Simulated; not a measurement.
Runs of the program on Sn2Pt. The structure is cubic, space group Fm-3m (No. 225). The conventional cell has a = 6.425 Å, b = 6.425 Å, c = 6.425 Å, α = 90.00°, β = 90.00°, γ = 90.00°. Around Pt (site symmetry m-3m) lie 8 Sn at 2.78 Å. Sn (site symmetry -43m) is surrounded by 4 Pt at 2.78 Å.

```csv
task,level,cell,k mesh,cutoff (eV),points for each segment of the path,gap on the mesh (eV),pressure (GPa),relaxed volume (Å³/atom)
relaxation of cell and atoms,BLYP,relaxed,7 × 7 × 7,420,-,none,0.0,25.25
relaxation of cell and atoms,r2SCAN,relaxed,7 × 7 × 7,500,-,none,0.0,22.72
relaxation of cell and atoms,r2SCAN+D3(BJ),relaxed,7 × 7 × 7,500,-,none,0.0,22.39
phonons,LDA,as given,5 × 5 × 5,420,-,none,-,-
relaxation of cell and atoms,PBEsol,relaxed,7 × 7 × 7,420,-,none,0.0,(a)
relaxation of cell and atoms,r2SCAN+D4,relaxed,7 × 7 × 7,500,-,none,0.0,(b)
relaxation of cell and atoms,PBEsol+D4,relaxed,7 × 7 × 7,420,-,none,0.0,22.04
band structure,LDA,as given,7 × 7 × 7,420,14,none,-0.9,-
```

Alike in all rows: potentials or basis built-in PAW; no spin polarisation; smearing fermi-dirac 0.05 eV.

Question: Fill in the values left out.

Answer: (a) 22.43; (b) 22.51.

Caveats: the PAW data sets come from PBE, with cores solved anew for the run's functional, which leaves a small shift of forces and pressure; the plane-wave basis is chosen anew once the cell has moved, so the energies of steps on either side of that aren't comparable (some runs); pairwise dispersion overbinds metals, which lowers pressure and volume (some runs); the potentials were made for another functional, which shifts forces and pressure (some runs); the volume moved by +14 % from the deposited cell, more than functionals usually miss (some runs).

A k mesh can miss the band edges, and the runs leave out spin-orbit coupling on Pt, Sn.

A gap of «none» marks a metal or a gap under the smearing width.

Not every run made on this cell is shown here.

Timing: 8 timed runs behind this took 5.7 to 8.4 s of wall time each (median 7.5 s), on 1 to 2 threads of Intel Xeon 6975P-C (Granite Rapids) or Intel Xeon at 2.3 GHz. Of these: LDA band structure, 5.7 s on one thread; PBEsol+D4 cell relaxation, 6.7 s on one thread; PBEsol cell relaxation, 7.4 s on one thread; BLYP cell relaxation, 7.5 s on one thread; r2SCAN+D4 cell relaxation, 8.3 s on 2 threads; r2SCAN+D3(BJ) cell relaxation, 8.4 s on 2 threads. Each time covers all that its run computed. The hosts were shared with other jobs. The program was a development build.
